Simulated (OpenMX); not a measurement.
# Hf (P6_3/mmc) in OpenMX: further runs

Runs on Hf. Level: PBE. Tasks: band structure.

Everything below comes from runs of OpenMX 3.8.5. Logs are shortened: lines on timing, memory, paths and dates and some standing lists are left out, and cuts for length are marked.

## 1. The structure

Symmetry: P6_3/mmc, No. 194, hexagonal system. Conventional cell: a = 3.197 Å, b = 3.197 Å, c = 5.058 Å, α = 90.00°, β = 90.00°, γ = 120.00°. Around Hf (site symmetry -6m2) lie 12 Hf at 3.13 to 3.20 Å.

## 2. Band structure, PBE

Contents of Hf.dat:

```
System.CurrrentDirectory             ./
System.Name                          Hf
DATA.PATH                            ./DFT_DATA13
level.of.stdout                      1
level.of.fileout                     0
Species.Number                       1
<Definition.of.Atomic.Species
  Hf  Hf7.0-s3p2d2f1         Hf_PBE13
Definition.of.Atomic.Species>

Atoms.Number                         2
Atoms.SpeciesAndCoordinates.Unit     FRAC
<Atoms.SpeciesAndCoordinates
    1  Hf    0.6666666667    0.3333333333    0.7500000000   6.000  6.000
    2  Hf    0.3333333333    0.6666666667    0.2500000000   6.000  6.000
Atoms.SpeciesAndCoordinates>

Atoms.UnitVectors.Unit               Ang
<Atoms.UnitVectors
     3.1967000000    0.0000000000    0.0000000000
    -1.5983500000    2.7684234083    0.0000000000
     0.0000000000    0.0000000000    5.0578000000
Atoms.UnitVectors>

scf.XcType                           GGA-PBE
scf.SpinPolarization                 off
scf.ElectronicTemperature            580.226
scf.energycutoff                     400.0
scf.maxIter                          100
scf.EigenvalueSolver                 band
scf.Kgrid                            11 11 5
scf.Mixing.Type                      rmm-diisk
scf.Init.Mixing.Weight               0.05
scf.Min.Mixing.Weight                0.001
scf.Max.Mixing.Weight                0.3
scf.Mixing.History                   25
scf.Mixing.StartPulay                8
scf.criterion                        1.0e-8
scf.stress.tensor                    on
MD.Type                              nomd
Band.dispersion                      on
Band.Nkpath                          9
<Band.kpath
    8   0.000000  0.000000  0.000000    0.500000  0.000000  0.000000  G M
    5   0.500000  0.000000  0.000000    0.333333  0.333333  0.000000  M K
   10   0.333333  0.333333  0.000000    0.000000  0.000000  0.000000  K G
    5   0.000000  0.000000  0.000000    0.000000  0.000000  0.500000  G A
    8   0.000000  0.000000  0.500000    0.500000  0.000000  0.500000  A L
    5   0.500000  0.000000  0.500000    0.333333  0.333333  0.500000  L H
   10   0.333333  0.333333  0.500000    0.000000  0.000000  0.500000  H A
    5   0.500000  0.000000  0.500000    0.500000  0.000000  0.000000  L M
    5   0.333333  0.333333  0.000000    0.333333  0.333333  0.500000  K H
Band.kpath>
```

Potentials or basis: OpenMX 2013 PBE set, Hf7.0-s3p2d2f1, grid cutoff 400 Ry.

Command:

```bash
> openmx Hf.dat -nt 1 > Hf.std
```

Hf.out:

```text
Required cutoff energy (Ryd) for 3D-grids = 400.0000
      Used cutoff energy (Ryd) for 3D-grids = 369.2640, 369.2640, 388.9388
  Num. of grids of a-, b-, and c-axes = 32, 32, 60

  Num.Grid1.    32
  Num.Grid2.    32
  Num.Grid3.    60

  Cell_Volume =    302.059537580247 (Bohr^3)
  GridVol     =      0.004916333619 (Bohr^3)
  Cell vectors (bohr) of the grid cell (gtv)
    gtv_a =  0.188777720865,  0.000000000000,  0.000000000000
    gtv_b = -0.094388860433,  0.163486301939,  0.000000000000
    gtv_c =  0.000000000000,  0.000000000000,  0.159297601751
    |gtv_a| =  0.188777720865
    |gtv_b| =  0.188777720866
    |gtv_c| =  0.159297601751

***********************************************************

***********************************************************
                  SCF history at MD= 1
***********************************************************

   SCF=   1  NormRD=  1.000000000000  Uele= -27.006445414286
   SCF=   2  NormRD=  0.578479982693  Uele= -27.042229813447
   SCF=   3  NormRD=  0.532940599666  Uele= -27.084094898916
   SCF=   4  NormRD=  0.366031981988  Uele= -27.236134406994
   SCF=   5  NormRD=  0.252866646673  Uele= -27.334078934176
   SCF=   6  NormRD=  0.175753091871  Uele= -27.397145522830
   SCF=   7  NormRD=  0.122875506762  Uele= -27.437758548637
   SCF=   8  NormRD=  0.086371411880  Uele= -27.463927747269
   SCF=   9  NormRD=  0.004637755859  Uele= -27.513702183329
   SCF=  10  NormRD=  0.000200836161  Uele= -27.511910899942
   SCF=  11  NormRD=  0.000020466767  Uele= -27.511943615525
   SCF=  12  NormRD=  0.000002643864  Uele= -27.511935072189
   SCF=  13  NormRD=  0.000000215984  Uele= -27.511935184681
   SCF=  14  NormRD=  0.000000044779  Uele= -27.511935300298
   SCF=  15  NormRD=  0.000000073230  Uele= -27.511935305683

***********************************************************
        Total energy (Hartree) at MD = 1
***********************************************************

  Uele.        -27.511935305683

  Ukin.         29.780940771474
  UH0.       -1098.013628471259
  UH1.           0.010389498141
  Una.         -35.776939411735
  Unl.          -3.157415801756
  Uxc0.        -11.713807271491
[... 146 lines left out ...]
  pz          0    0.996625513  0.996625513   1.993251026   0.000000000
   sum over m      2.991252846  2.991252846   5.982505693   0.000000000
  px          1    0.118639124  0.118639124   0.237278248   0.000000000
  py          1    0.118639902  0.118639902   0.237279804   0.000000000
  pz          1    0.106399880  0.106399880   0.212799760   0.000000000
   sum over m      0.343678906  0.343678906   0.687357812   0.000000000
   sum over m+mul  3.334931752  3.334931752   6.669863505   0.000000000
  d3z^2-r^2   0    0.270909335  0.270909335   0.541818670   0.000000000
  dx^2-y^2    0    0.261237578  0.261237578   0.522475156   0.000000000
  dxy         0    0.262313571  0.262313571   0.524627141   0.000000000
  dxz         0    0.221452506  0.221452506   0.442905012   0.000000000
  dyz         0    0.221400054  0.221400054   0.442800109   0.000000000
   sum over m      1.237313044  1.237313044   2.474626089   0.000000000
  d3z^2-r^2   1   -0.010200108 -0.010200108  -0.020400217   0.000000000
  dx^2-y^2    1   -0.010797121 -0.010797121  -0.021594242   0.000000000
  dxy         1   -0.010730110 -0.010730110  -0.021460221   0.000000000
  dxz         1   -0.010537535 -0.010537535  -0.021075071   0.000000000
  dyz         1   -0.010546146 -0.010546146  -0.021092292   0.000000000
   sum over m     -0.052811021 -0.052811021  -0.105622042   0.000000000
   sum over m+mul  1.184502023  1.184502023   2.369004046   0.000000000
  f5z^2-3r^2  0    0.022526672  0.022526672   0.045053344   0.000000000
  f5xz^2-xr^2 0    0.005893819  0.005893819   0.011787639   0.000000000
  f5yz^2-yr^2 0    0.005896807  0.005896807   0.011793614   0.000000000
  fzx^2-zy^2  0    0.011162992  0.011162992   0.022325983   0.000000000
  fxyz        0    0.011175200  0.011175200   0.022350401   0.000000000
  fx^3-3*xy^2 0    0.004082212  0.004082212   0.008164423   0.000000000
  f3yx^2-y^3  0    0.021382903  0.021382903   0.042765806   0.000000000
   sum over m      0.082120605  0.082120605   0.164241210   0.000000000
   sum over m+mul  0.082120605  0.082120605   0.164241210   0.000000000

    2   Hf          Up spin      Down spin     Sum           Diff
            multiple
  s           0    1.000639168  1.000639168   2.001278336   0.000000000
   sum over m      1.000639168  1.000639168   2.001278336   0.000000000
  s           1    0.391147197  0.391147197   0.782294394   0.000000000
   sum over m      0.391147197  0.391147197   0.782294394   0.000000000
  s           2    0.006659275  0.006659275   0.013318550   0.000000000
   sum over m      0.006659275  0.006659275   0.013318550   0.000000000
   sum over m+mul  1.398445640  1.398445640   2.796891279   0.000000000
  px          0    0.997336088  0.997336088   1.994672177   0.000000000
  py          0    0.997291245  0.997291245   1.994582490   0.000000000
  pz          0    0.996625513  0.996625513   1.993251027   0.000000000
   sum over m      2.991252847  2.991252847   5.982505694   0.000000000
  px          1    0.118639121  0.118639121   0.237278242   0.000000000
  py          1    0.118639899  0.118639899   0.237279798   0.000000000
  pz          1    0.106399879  0.106399879   0.212799759   0.000000000
   sum over m      0.343678899  0.343678899   0.687357799   0.000000000
   sum over m+mul  3.334931746  3.334931746   6.669863492   0.000000000
  d3z^2-r^2   0    0.270909327  0.270909327   0.541818654   0.000000000
  dx^2-y^2    0    0.261237569  0.261237569   0.522475138   0.000000000
  dxy         0    0.262313562  0.262313562   0.524627123   0.000000000
  dxz         0    0.221452501  0.221452501   0.442905002   0.000000000
  dyz         0    0.221400049  0.221400049   0.442800098   0.000000000
   sum over m      1.237313007  1.237313007   2.474626015   0.000000000
  d3z^2-r^2   1   -0.010200108 -0.010200108  -0.020400217   0.000000000
  dx^2-y^2    1   -0.010797121 -0.010797121  -0.021594242   0.000000000
  dxy         1   -0.010730110 -0.010730110  -0.021460221   0.000000000
  dxz         1   -0.010537535 -0.010537535  -0.021075070   0.000000000
  dyz         1   -0.010546146 -0.010546146  -0.021092291   0.000000000
   sum over m     -0.052811020 -0.052811020  -0.105622041   0.000000000
   sum over m+mul  1.184501987  1.184501987   2.369003974   0.000000000
  f5z^2-3r^2  0    0.022526672  0.022526672   0.045053344   0.000000000
  f5xz^2-xr^2 0    0.005893820  0.005893820   0.011787639   0.000000000
  f5yz^2-yr^2 0    0.005896807  0.005896807   0.011793614   0.000000000
  fzx^2-zy^2  0    0.011162992  0.011162992   0.022325984   0.000000000
  fxyz        0    0.011175200  0.011175200   0.022350401   0.000000000
  fx^3-3*xy^2 0    0.004082212  0.004082212   0.008164423   0.000000000
  f3yx^2-y^3  0    0.021382902  0.021382902   0.042765804   0.000000000
   sum over m      0.082120604  0.082120604   0.164241208   0.000000000
   sum over m+mul  0.082120604  0.082120604   0.164241208   0.000000000

***********************************************************
       xyz-coordinates (Ang) and forces (Hartree/Bohr)
***********************************************************

<coordinates.forces
  2
    1    Hf     1.59835   0.92281   3.79335   0.000081843259  0.000164695330  0.000000000054
    2    Hf    -0.00000   1.84562   1.26445  -0.000081843257 -0.000164695331 -0.000000000054
coordinates.forces>

***********************************************************
       Fractional coordinates of the final structure
***********************************************************

     1     Hf     0.66666666670000   0.33333333330000   0.75000000000000
     2     Hf     0.33333333330000   0.66666666670000   0.25000000000000
```

It took 2.8 min on 1 thread of AMD EPYC 7R43 (Zen 3), shared host; peak memory 0.69 GiB.

What came out:

```yaml
Free_energy: -2926.6423 eV
Pressure: 0.3 GPa
Largest_force: 0.009 eV/Å
Band_gap_along_the_path: none (metal or under the smearing width)
```

Forces in eV/Å, atoms in the order of the input:
```
Hf   0.004  0.008  0.000
Hf  -0.004 -0.008  0.000
```

Levels at the corners of the path, in eV from the Fermi level:
```
point  band 10  band 11  band 12  band 13  band 14  band 15
    Γ    -3.70     0.70     1.15     1.17     1.44     1.97
    M    -2.75    -2.24    -0.76     0.76     0.86     1.69
    K    -1.78    -1.78    -1.40     0.34     0.34     2.04
    Γ    -3.70     0.70     1.15     1.17     1.44     1.97
    A    -5.37     0.13     0.13     1.04     1.04     1.06
    L    -3.40    -1.00    -1.00     1.22     1.22     2.60
    H    -1.78    -1.46    -1.46    -0.19    -0.19     2.47
  A|L    -5.37     0.13     0.13     1.04     1.04     1.06
  M|K    -2.75    -2.24    -0.76     0.76     0.86     1.69
    H    -1.78    -1.46    -1.46    -0.19    -0.19     2.47
```

Caveat: spin-orbit coupling is left out, which moves the levels of the heavy elements; the basis of atomic orbitals isn't converged, which shifts pressures, moduli and gaps.

## 3. Band structure, PBE, non-collinear spin, zero start, spin-orbit coupling

Contents of Hf.dat:

```
System.CurrrentDirectory             ./
System.Name                          Hf
DATA.PATH                            ./DFT_DATA13
level.of.stdout                      1
level.of.fileout                     1
Species.Number                       1
<Definition.of.Atomic.Species
  Hf  Hf7.0-s3p2d2f1         Hf_PBE13
Definition.of.Atomic.Species>

Atoms.Number                         2
Atoms.SpeciesAndCoordinates.Unit     FRAC
<Atoms.SpeciesAndCoordinates
    1  Hf    0.6666666667    0.3333333333    0.7500000000   6.000  6.000     0.00    0.00    0.00    0.00  0  off
    2  Hf    0.3333333333    0.6666666667    0.2500000000   6.000  6.000     0.00    0.00    0.00    0.00  0  off
Atoms.SpeciesAndCoordinates>

Atoms.UnitVectors.Unit               Ang
<Atoms.UnitVectors
     3.1967000000    0.0000000000    0.0000000000
    -1.5983500000    2.7684234083    0.0000000000
     0.0000000000    0.0000000000    5.0578000000
Atoms.UnitVectors>

scf.XcType                           GGA-PBE
scf.SpinPolarization                 nc
scf.SpinOrbit.Coupling               on
scf.ElectronicTemperature            580.226
scf.energycutoff                     400.0
scf.maxIter                          100
scf.EigenvalueSolver                 band
scf.Kgrid                            7 7 5
scf.Mixing.Type                      rmm-diisk
scf.Init.Mixing.Weight               0.05
scf.Min.Mixing.Weight                0.001
scf.Max.Mixing.Weight                0.3
scf.Mixing.History                   25
scf.Mixing.StartPulay                8
scf.criterion                        1.0e-7
MD.Type                              nomd
Band.dispersion                      on
Band.Nkpath                          9
<Band.kpath
   17   0.000000  0.000000  0.000000    0.500000  0.000000  0.000000  G M
   10   0.500000  0.000000  0.000000    0.333333  0.333333  0.000000  M K
   19   0.333333  0.333333  0.000000    0.000000  0.000000  0.000000  K G
    9   0.000000  0.000000  0.000000    0.000000  0.000000  0.500000  G A
   17   0.000000  0.000000  0.500000    0.500000  0.000000  0.500000  A L
   10   0.500000  0.000000  0.500000    0.333333  0.333333  0.500000  L H
   19   0.333333  0.333333  0.500000    0.000000  0.000000  0.500000  H A
    9   0.500000  0.000000  0.500000    0.500000  0.000000  0.000000  L M
    9   0.333333  0.333333  0.000000    0.333333  0.333333  0.500000  K H
Band.kpath>
```

Potentials or basis: OpenMX 2013 PBE set, Hf7.0-s3p2d2f1, grid cutoff 400 Ry.

Command:

```bash
> openmx Hf.dat -nt 1 > Hf.std
```

Run time: 8 min. Hardware: 1 thread of AMD EPYC 7R43 (Zen 3), shared host; peak memory 0.86 GiB.

It converged, with:

- Free energy: -2933.2503 eV
- Largest force: 0.009 eV/Å
- Band gap along the path: none (metal or under the smearing width)
- Net moment: 0.00 μB per cell

Forces on the atoms (eV/Å):
```
Hf   0.005  0.008  0.000
Hf  -0.005 -0.008  0.000
```

Levels at the corners of the path, in eV from the Fermi level:
```tsv
point	band 21	band 22	band 23	band 24	band 25	band 26	band 27	band 28
Γ	0.60	0.60	0.95	0.95	1.34	1.34	1.37	1.37
M	-2.27	-2.27	-0.82	-0.82	0.68	0.68	0.82	0.82
K	-1.67	-1.67	-1.46	-1.46	0.25	0.25	0.36	0.36
Γ	0.60	0.60	0.95	0.95	1.34	1.34	1.37	1.37
A	0.09	0.09	0.09	0.09	0.88	0.88	0.88	0.88
L	-1.03	-1.03	-1.03	-1.03	1.11	1.11	1.11	1.11
H	-1.62	-1.62	-1.38	-1.38	-0.38	-0.38	-0.12	-0.12
A|L	0.09	0.09	0.09	0.09	0.88	0.88	0.88	0.88
M|K	-2.27	-2.27	-0.82	-0.82	0.68	0.68	0.82	0.82
H	-1.62	-1.62	-1.38	-1.38	-0.38	-0.38	-0.12	-0.12
```

Caveat: total energies with and without spin-orbit coupling shouldn't be compared in this program; the basis of atomic orbitals isn't converged, which shifts pressures, moduli and gaps.

## 4. For comparison

An earlier run on the cell as given: functional PBE; potentials or basis OpenMX 2013 PBE set, Hf7.0-s3p2d2f1, fixed grid of 32 × 32 × 60 points; k mesh 11 × 11 × 5; occupations fermi-dirac, width 0.05 eV; no spin polarisation.

- Largest force: 0.009 eV/Å
- Band gap on the k mesh: none (metal or under the smearing width)
